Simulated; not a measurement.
Input and command of a calculation (plane waves; scalar-relativistic PAW potentials unless the input names others):

```yaml
crystal:
  lattice:
    - [-1.8293640559, 2.7374116739, 2.8078876409]
    - [1.8293640559, -2.7374116739, 2.8078876409]
    - [1.8293640559, 2.7374116739, -2.8078876409]
  atoms:
    - { symbol: Na, position: [0.574211173, 0.574211173, 0.0] }
    - { symbol: "N", position: [0.112021445, 0.112021445, 0.0] }
    - { symbol: O, position: [0.1843792111, -0.010116309, 0.1944955201] }
    - { symbol: O, position: [0.7953881709, -0.010116309, 0.8055044799] }
basis:
  ecutwfc: 420
kpoints:
  mp_grid: { grid: [1, 1, 1] }
hamiltonian:
  xc: pbe
scf:
  occupations: { method: gaussian, width: 0.02 }
  max_iter: 100
output:
  forces: true
  eigenvalues: true
  stress: true
```

```bash
dft run input.yaml --threads 1 --pin off --max-ram 2560MiB --backend cpu --events-out ev --progress --plain --runs-dir out
```

Abridged log:
```
Pseudopotentials: kind: paw
Pseudopotential: Na, paw, valence charge 9, recommended cutoff 420 eV (normal)
Pseudopotential: N, paw, valence charge 5, recommended cutoff 420 eV (normal)
Pseudopotential: O, paw, valence charge 6, recommended cutoff 420 eV (normal)
Functional definition: PBE
Crystal: 4 atoms, lattice volume = 56.244 Å³
Basis set: ecut = 420 eV, 1087 PW (Γ), exchange–correlation on 60×60×60 points (8 copies of the dense FFT grid, shifted against one another)
Bands: 17, of which v1, the nominal top of the filled ones, is band 13 counted from 1 (12 counted from 0)
Symmetry: 4 space group operations
Space group: Imm2 (ITA 44), of the structure as read, at distance tolerance 3.8e-5 Å
k-points: 1
Initial density: superposition of atomic densities (neutral atoms: chi_scale 0, normalization atom), corrected by the library's trained network
Initial wavefunctions: pseudopotential atomic-orbital guess
Functional: x = pbe(κ = 0.804, μ = 0.21951497), c = pbe(β = 0.06672455)
SCF iter   1: F=—  HF=-3003.903626 eV  |F-HF|=—  |Δ(HF+E_count)|=         —  Δρ=2.45e-2  dr2=1.44e-1  ethr=1.77e-3  ⟨swp⟩=5.0  Hψ=87  notcnv=0
SCF iter   2: F=—  HF=-3003.880947 eV  |F-HF|=—  |Δ(HF+E_count)|=   2.27e-2  Δρ=1.20e-2  dr2=4.59e-2  ethr=5.53e-4  ⟨swp⟩=2.0  Hψ=34  notcnv=0
SCF iter   3: F=—  HF=-3003.879586 eV  |F-HF|=—  |Δ(HF+E_count)|=   1.36e-3  Δρ=7.33e-3  dr2=2.41e-2  ethr=1.76e-4  ⟨swp⟩=2.0  Hψ=33  notcnv=0
SCF iter   4: F=—  HF=-3003.875150 eV  |F-HF|=—  |Δ(HF+E_count)|=   4.44e-3  Δρ=1.07e-3  dr2=3.05e-4  ethr=9.27e-5  ⟨swp⟩=2.0  Hψ=29  notcnv=0
SCF iter   5: F=—  HF=-3003.875279 eV  |F-HF|=—  |Δ(HF+E_count)|=   1.29e-4  Δρ=1.82e-4  dr2=1.26e-5  ethr=1.17e-6  ⟨swp⟩=2.0  Hψ=34  notcnv=0
SCF iter   6: F=—  HF=-3003.875274 eV  |F-HF|=—  |Δ(HF+E_count)|=   4.61e-6  Δρ=5.14e-5  dr2=8.66e-7  ethr=4.84e-8  ⟨swp⟩=2.0  Hψ=25  notcnv=0
SCF iter   7: F=—  HF=-3003.875275 eV  |F-HF|=—  |Δ(HF+E_count)|=   5.31e-7  Δρ=1.89e-5  dr2=2.03e-7  ethr=3.85e-10  ⟨swp⟩=7.0  Hψ=79  notcnv=0
SCF iter   8: F=-3003.875275 eV  HF=-3003.875275 eV  |F-HF|=1.31e-8  |Δ(HF+E_count)|=   3.53e-8  Δρ=6.23e-6  dr2=1.76e-8  ethr=3.85e-10  ⟨swp⟩=4.0  Hψ=55  notcnv=0
SCF 1 converged in 8 iterations: F = -3003.875275 eV  dr2 = 1.76e-8
SCF converged after 8 iterations
Free energy (F): -3003.875275 eV
Harris-Foulkes:  -3003.875275 eV  (|F-HF|=1.31e-8)
Internal energy: -3003.875275 eV  (E = F + TS)
E sigma→0 (E₀):  -3003.875275 eV
Fermi energy:    2.971513 eV
--- Forces (eV/Å), atoms counted from 1 ---
  atom   1  Na     0.00000000     0.00000000     0.01151510
  atom   2  N      0.00000000     0.00000000    -1.97923566
  atom   3  O      0.00000000    -0.61919289     0.98394125
  atom   4  O      0.00000000     0.61919289     0.98394125
--- Stress (GPa, compression-positive) ---
        5.194995       0.000000       0.000000
        0.000000      -1.108779       0.000000
        0.000000       0.000000      -5.714157
  P = ⅓ Tr σ = -0.5426 GPa (-5.426 kbar)
```

Task: What is wrong with this input?

Result: The fault is one k-point for a small cell (kpoints.mp_grid.grid: [8, 8, 8] → [1, 1, 1], the first being the value of the sound run). Setting it back cures it. The run converged all the same, with an energy at zero smearing 3.77 meV/atom above the reference's, pressure -0.54 GPa, largest force 1.979 eV/Å, gap on the mesh 3.30 eV, so convergence alone doesn't show that an input is right. A reference run from the same start on usual settings converged with pressure 0.00 GPa, largest force 0.001 eV/Å, gap on the mesh 2.53 eV.

Time: 1.1 s on 1 thread of Intel(R) Xeon(R) Platinum 8259CL CPU @ 2.50GHz (Skylake/Cascade Lake), with other jobs on the host, peak memory 0.32 GiB.